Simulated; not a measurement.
LiMg: what changed settings do

The reference input for the program (plane-wave DFT with PAW):

```yaml
crystal:
  lattice:
    - [3.415326, 0.0, 0.0]
    - [0.0, 3.415326, 0.0]
    - [0.0, 0.0, 3.415326]
  atoms:
    - { symbol: Li, position: [0.0, 0.0, 0.0] }
    - { symbol: Mg, position: [0.5, 0.5, 0.5] }
basis:
  ecutwfc: 420
kpoints:
  mp_grid: { grid: [8, 8, 8] }
hamiltonian:
  xc: pbe
scf:
  occupations: { method: gaussian, width: 0.1 }
output:
  forces: true
  stress: true
  eigenvalues: true
```

Command:

```bash
dft run input.yaml --threads 1 --pin off --max-ram 1331MiB --backend cpu --events-out ev --progress --plain --runs-dir out
```

The run converges in 6 SCF iterations on 35 irreducible k-points: pressure 0.35 GPa, no gap.

The inputs are trials, many of them unsound on purpose. Their numbers show the effect of the settings and aren't properties of the material. Each trial's input is given as a difference from the reference's; energies are extrapolated to zero smearing where there is one, and pressure is positive in compression. Charged cells sit in a uniform background, and their pressures hang on that convention.

Question: Trial 1:

```diff
+total_charge: 2
+accuracy: low
```

What happens?

Answer: The run converges in 7 SCF iterations on 35 irreducible k-points: pressure 36.41 GPa (with the neutralising background of the charged cell), no gap.

Question: Trial 2 (origin moved):

```diff
 crystal:
   atoms:
-    - { symbol: Li, position: [0.0, 0.0, 0.0] }
-    - { symbol: Mg, position: [0.5, 0.5, 0.5] }
+    - { symbol: Li, position: [0.163, 0.616, 0.312] }
+    - { symbol: Mg, position: [0.663, 1.116, 0.812] }
 kpoints:
-  mp_grid: { grid: [8, 8, 8] }
+  mp_grid: { grid: [2, 2, 2] }
```

What happens?

Answer: The run converges in 6 SCF iterations on 4 irreducible k-points: energy 213 meV per atom above the reference, pressure -1.05 GPa, no gap.

Question: Trial 3:

```diff
 scf:
-  occupations: { method: gaussian, width: 0.1 }
+  occupations: { method: fermi_dirac, width: "3000 K" }
```

What happens?

Answer: The run converges in 6 SCF iterations on 35 irreducible k-points: energy 1.20 meV per atom below the reference, pressure 0.54 GPa, no gap.

Question: Trial 4:

```diff
 basis:
-  ecutwfc: 420
+  ecutwfc: "23 Ha"
 kpoints:
-  mp_grid: { grid: [8, 8, 8] }
+  mp_grid: { grid: [6, 6, 6] }
+  band_path: { path: [VBM, CBM], npoints: 5 }
 hamiltonian:
+  dispersion: none
+  pseudopotentials: { kind: paw, accuracy: perfect }
 scf:
+  max_iter: 98
```

How does this run end?

Answer: The program refuses the input:

```text
Error: YAML parse error: error: line 17 column 44: unknown variant `perfect`, expected one of standard, stringent, lanthanide_3plus
```

Next try, with these keys changed back:

```diff
 hamiltonian:
-  pseudopotentials: { kind: paw, accuracy: perfect }
```

The run converges in 6 SCF iterations on 20 irreducible k-points: pressure 0.47 GPa, no gap.

Question: Trial 5 (atoms moved):

```diff
 crystal:
   atoms:
-    - { symbol: Li, position: [0.0, 0.0, 0.0] }
-    - { symbol: Mg, position: [0.5, 0.5, 0.5] }
+    - { symbol: Li, position: [0.0073455952, -0.0591715197, -0.0213689332] }
+    - { symbol: Mg, position: [0.4829655633, 0.5492227153, 0.474410539] }
 kpoints:
-  mp_grid: { grid: [8, 8, 8] }
+  mp_grid: { grid: [5, 5, 9] }
```

How does this run end?

Answer: The run converges in 6 SCF iterations on 113 irreducible k-points: energy 79.5 meV per atom above the reference, pressure 1.38 GPa, largest force 0.773 eV/Å, no gap.

Question: Trial 6:

```diff
+total_charge: 2
 basis:
-  ecutwfc: 420
+  ecutwfc: "14 Ha"
 kpoints:
-  mp_grid: { grid: [8, 8, 8] }
+  mp_grid: { grid: [4, 4, 4] }
 hamiltonian:
-  xc: pbe
+  xc: revpbe
```

How does this run end?

Answer: The run converges in 7 SCF iterations on 10 irreducible k-points: pressure 36.94 GPa (with the neutralising background of the charged cell), no gap. It warns that the cutoff lies under the recommended one, 420 eV for these potentials.

Wall-clock times with 2 atoms in the input, where recorded: revPBE single point, 1.1 s; PBE single point (6 runs), 0.77 to 6.5 s each. They ran on one thread (processor not recorded). This isn't a like-for-like benchmark. The program was a development build.
